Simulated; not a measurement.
CsI:

```xyz
2
Lattice="4.5667 0.0000 0.0000 0.0000 4.5667 0.0000 0.0000 0.0000 4.5667" Properties=species:S:1:pos:R:3 pbc="T T T"
Cs    0.0000    0.0000    0.0000
I     2.2833    2.2833    2.2833
```

* Program: an electronic-structure code
* Task: relaxation of cell and atoms
* Functional: PBE
* Potentials or basis: built-in PAW
* Cutoff: 420 eV (not typed: the program's choice for these potentials)
* k mesh: 6 × 6 × 6
* Occupations: fermi-dirac, width 0.05 eV
* Spin: no spin polarisation

At the start: volume 47.62 Å³/atom.

Task: Where does the relaxation end?

Result: It ends after 5 steps and the volume is 50.79 Å³/atom (+6.7 %); space group Pm-3m (No. 221, to 0.05 Å).

Step by step:
```
step  energy change (eV)  largest force (eV/Å)  volume (Å³)
   1              0.0000                0.0000        95.24
   2             -0.0077                0.0000        97.28
   3             -0.0138                0.0000       101.10
   4             -0.0138                0.0000       101.59
   5             -0.0140                0.0000       101.59
```

Final structure:
```
CELL_PARAMETERS angstrom
4.66602 0.00000 0.00000
0.00000 4.66602 0.00000
0.00000 0.00000 4.66602
ATOMIC_POSITIONS crystal
Cs 0.00000 0.00000 0.00000
I 0.50000 0.50000 0.50000
```

Caveat: the plane-wave basis is chosen anew once the cell has moved, so the energies of steps on either side of that aren't comparable.

Timing: the PBE cell relaxation behind this (2 atoms in its input) took 5.3 s (wall time) on 2 threads of Arm Neoverse V2, with a peak memory of 0.37 GiB. Command: `dft run input.yaml --threads 2 --pin off --max-ram 5632MiB --backend cpu --events-out ev --progress --plain --runs-dir out`. The host was shared, so the time is rough. The program was a development build.
